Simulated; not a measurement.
# CdO (P6_3mc): notebook

Runs on CdO. Level: PBE. Tasks: single point, equation of state.

Program: an electronic-structure code. These are calculated values, not measurements. Logs are shortened: lines on timing, memory, paths and dates and some standing lists are left out, and cuts for length are marked.

## (1) The structure

The structure is hexagonal, space group P6_3mc (No. 186). The conventional cell has a = 3.644 Å, b = 3.644 Å, c = 5.728 Å, α = 90.00°, β = 90.00°, γ = 120.00°. Cd (site symmetry 3m) is surrounded by 4 O at 2.20 to 2.22 Å. Around O (site symmetry 3m) lie 4 Cd at 2.20 to 2.22 Å.

Measurements of this composition are mostly on another form, of space group No. 225.

## (2) Single point, PBE, 15.48 Å³/atom (volume scaled by 0.94)

The input, input.yaml:

```yaml
crystal:
  lattice:
    - [3.5695085438, 0.0, 0.0]
    - [-1.784754272, 3.091285078, 0.0]
    - [0.0, 0.0, 5.611553254]
  atoms:
    - { symbol: Cd, position: [0.3333333333, 0.6666666667, 0.99866152] }
    - { symbol: Cd, position: [0.6666666667, 0.3333333333, 0.49866152] }
    - { symbol: O, position: [0.3333333333, 0.6666666667, 0.38623848] }
    - { symbol: O, position: [0.6666666667, 0.3333333333, 0.88623848] }
hamiltonian:
  xc: pbe
  pseudopotentials: { kind: paw }
kpoints:
  mp_grid: { grid: [8, 8, 5] }
scf:
  occupations: { method: fermi_dirac, width: 0.05 }
output:
  forces: true
  stress: true
  eigenvalues: true
  write_density: true
  write_potential: true
  elf: true
  volumetric_format: npy
```

Potentials or basis: built-in PAW.

Run with:

```bash
$ dft run input.yaml --threads 2 --pin off --max-ram 5632MiB --backend cpu --events-out ev --progress --plain --runs-dir out
```

The program printed:

```text
Warning: RAYON_NUM_THREADS=2 ignored (pool sized by the plan → 2); use --threads N
Engine: dft, aarch64-unknown-linux-gnu
Pseudopotentials: kind: paw
Pseudopotential: Cd, paw, valence charge 20, recommended cutoff 420 eV (normal), Cd.paw
Pseudopotential: O, paw, valence charge 6, recommended cutoff 420 eV (normal), O.paw
Functional definition: PBE
  parameter kappa = 0.804
  parameter beta = 0.06672455060314922
  exchange = pbe_x(kappa = kappa, mu = beta*pi^2/3)
  correlation = pbe_c(beta = beta)
Crystal: 4 atoms, lattice volume = 61.920 Å³
Basis set: ecut = 420 eV, 1201 PW (Γ), exchange–correlation on 48×48×80 points (8 copies of the dense FFT grid, shifted against one another)
Bands: 32, of which v1, the nominal top of the filled ones, is band 26 counted from 1 (25 counted from 0)
Symmetry: 12 space group operations
Space group: P63mc (ITA 186), of the structure as read, at distance tolerance 4.0e-5 Å
k-points: 30 of 320 (time reversal used)
Non-local potential: Cd, projectors of the file, l = 0: 3, l = 1: 2, l = 2: 2, l = 3: 1
Non-local potential: O, projectors of the file, l = 0: 2, l = 1: 2, l = 2: 1
PAW form: soft (Blöchl's): semilocal exchange-correlation on the pseudo side does not see the compensation charge
PAW one-centre angular grid: Cd, 590 points (default); XC on 64 Gauss nodes
PAW one-centre angular grid: O, 110 points (default); XC on 64 Gauss nodes
Initial density: superposition of atomic densities (neutral atoms: chi_scale 0, normalization atom), corrected by the library's trained network
Initial wavefunctions: pseudopotential atomic-orbital guess
Functional: x = pbe(κ = 0.804, μ = 0.2195149727645171), c = pbe(β = 0.06672455060314922)
SCF iter   1: F=—  HF=-17642.706683 eV  |F-HF|=—  |Δ(HF+E_count)|=         —  Δρ=1.60e-3  dr2=8.97e-4  ethr=1.77e-3  ⟨swp⟩=5.8  Hψ=3577  notcnv=0  defer=3
preconditioner: auto → Resta (q_TF=auto, 2.650 Å⁻¹)  ε∞=5.3  [insulator: Δε(μ)=0.765 eV  Ē_g=13.671 eV  σ=0.050 eV  W_gap=0.79  n_scr=22 (ndim 8)  ℏωp=28.3 eV  f_vac=0.111  D(μ)=0.11/eV (n_scr^D=0)  ε∞_Penn≈5.3]
SCF iter   2: F=—  HF=-17642.708708 eV  |F-HF|=—  |Δ(HF+E_count)|=   2.03e-3  Δρ=6.41e-4  dr2=1.73e-4  ethr=1.72e-6  ⟨swp⟩=2.0  Hψ=1741  notcnv=0  defer=9
SCF iter   3: F=—  HF=-17642.708753 eV  |F-HF|=—  |Δ(HF+E_count)|=   4.52e-5  Δρ=3.19e-4  dr2=3.15e-5  ethr=3.33e-7  ⟨swp⟩=2.0  Hψ=1208  notcnv=0  defer=9
SCF iter   4: F=—  HF=-17642.708713 eV  |F-HF|=—  |Δ(HF+E_count)|=   3.99e-5  Δρ=8.44e-5  dr2=3.73e-6  ethr=6.06e-8  ⟨swp⟩=2.0  Hψ=1446  notcnv=0  defer=9
SCF iter   5: F=—  HF=-17642.708715 eV  |F-HF|=—  |Δ(HF+E_count)|=   1.38e-6  Δρ=2.01e-5  dr2=2.63e-7  ethr=7.17e-9  ⟨swp⟩=2.1  Hψ=1370  notcnv=0  defer=9
SCF iter   6: F=-17642.708715 eV  HF=-17642.708715 eV  |F-HF|=3.32e-8  |Δ(HF+E_count)|=   1.89e-7  Δρ=1.19e-5  dr2=5.96e-8  ethr=1.92e-10  ⟨swp⟩=11.3  Hψ=6494  notcnv=0
SCF 1 converged in 6 iterations: F = -17642.708715 eV  dr2 = 5.96e-8
SCF converged after 6 iterations
Free energy (F): -17642.708715 eV
Harris-Foulkes:  -17642.708715 eV  (|F-HF|=3.32e-8)
Internal energy: -17642.707559 eV  (E = F + TS)
E sigma→0 (E₀):  -17642.708137 eV
Entropy (-TS):   -0.001155 eV (-0.289 meV/atom)
Fermi energy:    9.821478 eV
--- Per-component energies (eV) ---
  E_band       = -849.019087
  E_kinetic    = 1361.542765
  E_local      = -7132.229538  (includes V_loc(G=0)·N_el)
  E_nonlocal   = 167.186472
  E_hartree    = 3270.716818
  E_xc         = -500.685201
  E_vxc        = -631.150428  (∫ρ·V_xc dr)
  E_paw        = -8485.406423  (= ΣΔE_a)
  E_vpaw       = -1155.795611  (= ΣTr[D̂ρ^β])
  E_aug_tail   = 0.004832  (compensation charges beyond the density's cutoff)
  E_ewald      = -6323.837285
  E_smearing   = -0.001155  (= −TS)
  E_closure    = 0.000000  (closes the sum)
  Σ components = -17642.708715   (vs F -17642.708715, Δ=0.00e0)
--- Forces (eV/Å), atoms counted from 1 ---
  atom   1  Cd     0.00000000    -0.00000000    -0.03388596
  atom   2  Cd     0.00000000     0.00000000    -0.03388596
  atom   3  O      0.00000000     0.00000000     0.03385256
  atom   4  O      0.00000000    -0.00000000     0.03385256
  max |Σ_I F_I| component: 6.68e-5 eV/Å
--- Stress (GPa, compression-positive) ---
       10.150539      -0.000000       0.000000
       -0.000000      10.150539       0.000000
        0.000000      -0.000000       9.551696
  P = ⅓ Tr σ = 9.9509 GPa (99.509 kbar)
--- Band table (eV; the first three rows and the last of 30) ---
  k-point 0: bands = ["-90.4259", "-90.4255", "-51.5394", "-51.5305", "-51.5195", "-51.5195", "-51.5178", "-51.5178", "-7.4760", "-7.1447", "2.5387", "2.5387", "2.6458", "2.7235", "2.7235", "3.4423", "3.4423", "3.7348", "3.7348", "3.8998", "5.4722", "9.0484", "9.0484", "9.5090", "9.6398", "9.7550", "9.7550", "13.9574", "16.5681", "21.7712", "21.7712", "22.5794"]
  k-point 1: bands = ["-90.4259", "-90.4255", "-51.5386", "-51.5313", "-51.5194", "-51.5194", "-51.5180", "-51.5180", "-7.4415", "-7.1731", "2.5452", "2.5452", "2.6522", "2.6945", "2.6945", "3.4813", "3.4813", "3.5057", "3.7184", "3.7184", "6.0463", "8.7558", "9.1167", "9.1167", "9.6892", "9.6892", "10.5155", "13.5478", "17.0194", "21.7446", "21.7446", "21.7746"]
  k-point 2: bands = ["-90.4258", "-90.4257", "-51.5363", "-51.5336", "-51.5189", "-51.5189", "-51.5184", "-51.5184", "-7.3536", "-7.2508", "2.5738", "2.5738", "2.6307", "2.6307", "2.7321", "3.0040", "3.5722", "3.5722", "3.6630", "3.6630", "7.0265", "7.9465", "9.2955", "9.2955", "9.5145", "9.5145", "11.5751", "12.6455", "18.1359", "19.7769", "21.7701", "21.7701"]
  k-point 29: bands = ["-90.4255", "-90.4255", "-51.5351", "-51.5348", "-51.5228", "-51.5224", "-51.5217", "-51.5211", "-7.0923", "-7.0794", "2.7964", "2.8699", "2.9107", "3.1381", "3.3713", "3.3836", "3.5683", "3.5760", "4.1212", "4.1445", "6.0843", "6.1737", "7.2075", "7.7208", "8.5565", "8.7263", "15.8196", "16.1989", "16.8500", "16.9607", "17.6881", "18.2315"]
```

It took 3.2 s on 2 threads of Arm Neoverse V1, shared host; peak memory 0.34 GiB.

What came out:

```
Free energy            : -17642.7087 eV
Pressure               : 10.0 GPa
Largest force          : 0.034 eV/Å
Band gap on the k mesh : none (metal or under the smearing width)
```

Caveat: the pressure holds a Pulay correction of +0.4 GPa for the finite cutoff.

## (3) Single point, PBE, 15.81 Å³/atom (volume scaled by 0.96)

Changes to input.yaml since step 2:

```diff
@@ -2,5 +2,5 @@
   lattice:
-    - [3.5695085438, 0.0, 0.0]
-    - [-1.784754272, 3.091285078, 0.0]
-    - [0.0, 0.0, 5.611553254]
+    - [3.5946467562, 0.0, 0.0]
+    - [-1.7973233781, 3.1130554085, 0.0]
+    - [0.0, 0.0, 5.6510725367]
   atoms:
@@ -21,5 +21 @@
   eigenvalues: true
-  write_density: true
-  write_potential: true
-  elf: true
-  volumetric_format: npy
```

Potentials or basis: built-in PAW.

Run with:

```bash
$ dft run input.yaml --threads 2 --pin off --max-ram 5632MiB --backend cpu --events-out ev --progress --plain --runs-dir out
```

Run time: 2.3 s. Hardware: 2 threads of Arm Neoverse V1, shared host; peak memory 0.34 GiB.

It converged, with:

```yaml
Free_energy: -17642.7790 eV
Pressure: 7.2 GPa
Largest_force: 0.024 eV/Å
Band_gap_on_the_k_mesh: none (metal or under the smearing width)
```

Caveat: the pressure holds a Pulay correction of +0.4 GPa for the finite cutoff.

## (4) Single point, PBE, 16.14 Å³/atom (volume scaled by 0.98)

Changes to input.yaml since step 3:

```diff
@@ -2,5 +2,5 @@
   lattice:
-    - [3.5946467562, 0.0, 0.0]
-    - [-1.7973233781, 3.1130554085, 0.0]
-    - [0.0, 0.0, 5.6510725367]
+    - [3.6194382069, 0.0, 0.0]
+    - [-1.8097191035, 3.1345254346, 0.0]
+    - [0.0, 0.0, 5.6900466824]
   atoms:
```

Run with:

```bash
$ dft run input.yaml --threads 2 --pin off --max-ram 5632MiB --backend cpu --events-out ev --progress --plain --runs-dir out
```

Wall time 2.4 s (2 threads of Arm Neoverse V1, shared host); peak memory 0.34 GiB.

The run converged. Its results:

| Quantity | Value |
| --- | --- |
| Free energy | -17642.8279 eV |
| Pressure | 4.7 GPa |
| Largest force | 0.015 eV/Å |
| Band gap on the k mesh | none (metal or under the smearing width) |

Caveat: the pressure holds a Pulay correction of +0.4 GPa for the finite cutoff.

## (5) Single point, PBE, 16.47 Å³/atom

Changes to input.yaml since step 4:

```diff
@@ -2,5 +2,5 @@
   lattice:
-    - [3.6194382069, 0.0, 0.0]
-    - [-1.8097191035, 3.1345254346, 0.0]
-    - [0.0, 0.0, 5.6900466824]
+    - [3.6438946123, 0.0, 0.0]
+    - [-1.8219473062, 3.155705303, 0.0]
+    - [0.0, 0.0, 5.72849411]
   atoms:
```

Run with:

```bash
$ dft run input.yaml --threads 2 --pin off --max-ram 5632MiB --backend cpu --events-out ev --progress --plain --runs-dir out
```

Wall time 2.4 s (2 threads of Arm Neoverse V1, shared host); peak memory 0.34 GiB.

Results (log left out):

- Free energy: -17642.8577 eV
- Pressure: 2.5 GPa
- Largest force: 0.007 eV/Å
- Band gap on the k mesh: none (metal or under the smearing width)

Caveat: the pressure holds a Pulay correction of +0.4 GPa for the finite cutoff.

## (6) Single point, PBE, 16.80 Å³/atom (volume scaled by 1.02)

Changes to input.yaml since step 5:

```diff
@@ -2,5 +2,5 @@
   lattice:
-    - [3.6438946123, 0.0, 0.0]
-    - [-1.8219473062, 3.155705303, 0.0]
-    - [0.0, 0.0, 5.72849411]
+    - [3.668027068, 0.0, 0.0]
+    - [-1.834013534, 3.1766046227, 0.0]
+    - [0.0, 0.0, 5.7664322627]
   atoms:
@@ -21 +21,5 @@
   eigenvalues: true
+  write_density: true
+  write_potential: true
+  elf: true
+  volumetric_format: npy
```

Potentials or basis: built-in PAW.

Run with:

```bash
$ dft run input.yaml --threads 2 --pin off --max-ram 5632MiB --backend cpu --events-out ev --progress --plain --runs-dir out
```

It took 3.5 s on 2 threads of Arm Neoverse V1, shared host; peak memory 0.35 GiB.

The run converged. Its results:

```yaml
Free_energy: -17642.8701 eV
Pressure: 0.6 GPa
Band_gap_on_the_k_mesh: none (metal or under the smearing width)
```

Caveat: the pressure holds a Pulay correction of +0.4 GPa for the finite cutoff.

## (7) Single point, PBE, 17.13 Å³/atom (volume scaled by 1.04)

Changes to input.yaml since step 6:

```diff
@@ -2,5 +2,5 @@
   lattice:
-    - [3.668027068, 0.0, 0.0]
-    - [-1.834013534, 3.1766046227, 0.0]
-    - [0.0, 0.0, 5.7664322627]
+    - [3.691846093, 0.0, 0.0]
+    - [-1.8459230465, 3.1972325034, 0.0]
+    - [0.0, 0.0, 5.8038776773]
   atoms:
@@ -21,5 +21 @@
   eigenvalues: true
-  write_density: true
-  write_potential: true
-  elf: true
-  volumetric_format: npy
```

Run with:

```bash
$ dft run input.yaml --threads 2 --pin off --max-ram 5632MiB --backend cpu --events-out ev --progress --plain --runs-dir out
```

Wall time 2.5 s (2 threads of Arm Neoverse V1, shared host); peak memory 0.34 GiB.

Results (log left out):

| Item | Value |
| --- | --- |
| Free energy | -17642.8673 eV |
| Pressure | -1.2 GPa |
| Largest force | 0.008 eV/Å |
| Band gap on the k mesh | none (metal or under the smearing width) |

Caveat: the pressure holds a Pulay correction of +0.4 GPa for the finite cutoff.

## (8) Single point, PBE, 17.46 Å³/atom (volume scaled by 1.06)

Changes to input.yaml since step 7:

```diff
@@ -2,5 +2,5 @@
   lattice:
-    - [3.691846093, 0.0, 0.0]
-    - [-1.8459230465, 3.1972325034, 0.0]
-    - [0.0, 0.0, 5.8038776773]
+    - [3.7153616703, 0.0, 0.0]
+    - [-1.8576808352, 3.2175975907, 0.0]
+    - [0.0, 0.0, 5.8408460477]
   atoms:
```

Run with:

```bash
$ dft run input.yaml --threads 2 --pin off --max-ram 5632MiB --backend cpu --events-out ev --progress --plain --runs-dir out
```

It took 2.5 s on 2 threads of Arm Neoverse V1, shared host; peak memory 0.34 GiB.

It converged, with:

| Quantity | Value |
| --- | --- |
| Free energy | -17642.8507 eV |
| Pressure | -2.8 GPa |
| Largest force | 0.015 eV/Å |
| Band gap on the k mesh | none (metal or under the smearing width) |

Caveat: the pressure holds a Pulay correction of +0.4 GPa for the finite cutoff.

## (9) Equation of state, PBE

Potentials or basis: built-in PAW.

No new run: the results of the series are fitted here.

Results:

```yaml
Equilibrium_volume: 16.90 Å³/atom
Bulk_modulus_at_fixed_shape_and_positions: 93 GPa
Pressure_derivative_of_the_bulk_modulus: 4.7
```

Energy against volume, from the lowest point:
| volume (Å³/atom) | energy (meV/atom) |
| --- | --- |
| 15.480 | 40.34 |
| 15.809 | 22.77 |
| 16.139 | 10.53 |
| 16.468 | 3.10 |
| 16.797 | 0.00 |
| 17.127 | 0.70 |
| 17.456 | 4.85 |

Caveat: the cell was scaled at fixed shape and fractional positions, which overstates the stiffness of a crystal with free parameters, most of all of layers and chains.
